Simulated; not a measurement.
Starting structure of a cell relaxation (symmetry kept):

```
CELL_PARAMETERS angstrom
3.94721 0.00000 0.00000
0.00000 3.94721 0.00000
0.00000 0.00000 3.69838
ATOMIC_POSITIONS crystal
Ti 0.00000 0.00000 0.00000
O 0.00000 0.00000 0.50000
F 0.50000 0.00000 0.00000
F 0.00000 0.50000 0.00000
```

The calculation used DFT PBE, scalar-relativistic, plane waves, PAW.

Settings: cutoff 420 eV, Γ-centred mesh 8×8×8 on the computed 4-atom cell, Gaussian smearing of 0.02 eV; no spin polarisation.

Question: What does it relax to?

Answer: The volume drops by 0.05 Å³/atom to 14.36 Å³/atom, and the energy falls by 0.2 meV/atom. Final structure:
```cif
data_structure
_symmetry_space_group_name_H-M 'P4/mmm'
_symmetry_Int_Tables_number 123
_cell_length_a 3.9457
_cell_length_b 3.9457
_cell_length_c 3.6884
_cell_angle_alpha 90.000
_cell_angle_beta 90.000
_cell_angle_gamma 90.000
_cell_volume 57.42
loop_
_atom_site_label
_atom_site_type_symbol
_atom_site_symmetry_multiplicity
_atom_site_Wyckoff_symbol
_atom_site_fract_x
_atom_site_fract_y
_atom_site_fract_z
_atom_site_occupancy
Ti1 Ti 1 a 0.00000 0.00000 0.00000 1
O1 O 1 b 0.00000 0.00000 0.50000 1
F1 F 2 f 0.50000 0.00000 0.00000 1
```

Cost: 1 run of about 0.23 core-minutes, on Intel Xeon 6975P-C (Granite Rapids) (shared hosts).